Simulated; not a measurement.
**Comparing deformations in YOF**

Level of theory: DFT PBE, scalar-relativistic, plane waves, PAW. Settings: plane waves to 420 eV, k-mesh 6×6×4 (Γ-centred), Gaussian smearing 0.05 eV. No spin polarisation. Energies are free energies at this smearing, counted from the undisturbed cell; pressure is positive in compression.

Reference structure (relaxed at this level; it needn't be the usual structure):

```yaml
crystal:
  lattice:
    - [3.85978, 0.00000, 0.00000]
    - [0.00000, 3.85978, 0.00000]
    - [0.00000, 0.00000, 5.49972]
  atoms:
    - { symbol: Y, position: [0.50000, 0.00000, 0.70956] }
    - { symbol: Y, position: [0.00000, 0.50000, 0.29044] }
    - { symbol: O, position: [0.00000, 0.00000, 0.50000] }
    - { symbol: O, position: [0.50000, 0.50000, 0.50000] }
    - { symbol: F, position: [0.50000, 0.50000, 0.00000] }
    - { symbol: F, position: [0.00000, 0.00000, 0.00000] }
```

The cell is strained by ε times a Voigt pattern (xx, yy, zz, yz, xz, xy; engineering shear) with fractional coordinates fixed. τ = (1/V0) dE/dε comes from the stress tensor. Of each scan, only the three points used here are listed.

```
           pattern        ε  τ (GPa)
(1, 1, 0, 0, 0, 0)  -0.0250   -19.01
(1, 1, 0, 0, 0, 0)   0.0000    -0.03
(1, 1, 0, 0, 0, 0)   0.0250    15.99
(0, 1, 0, 0, 0, 0)  -0.0250    -6.56
(0, 1, 0, 0, 0, 0)   0.0000    -0.02
(0, 1, 0, 0, 0, 0)   0.0250     5.32
```

Problem. Which constants do the scans give, and which deformation costs least for the same size of strain tensor?

Solution. The slope dτ/dε at zero (parabola through three points) is pᵀCp: (1, 1, 0, 0, 0, 0) gives C11 + C22 + 2 C12 = 700 GPa; (0, 1, 0, 0, 0, 0) gives C22 = 238 GPa. The size of the strain tensor, ε:ε, is ε² times 2.0, 1.0. Per unit of it the stiffnesses are 350, 238 GPa, so (0, 1, 0, 0, 0, 0) is the softest of these: at ε:ε = (1 %)² the quadratic term costs 1.01 meV/atom against 1.49 for the stiffest. These are clamped-ion values.

Forces appear on the atoms along this scan, and letting them relax would lower the energy and soften the response.

Cost: 19 runs of about 0.88 core-minutes in all, on Intel Xeon 6975P-C (Granite Rapids) (shared hosts).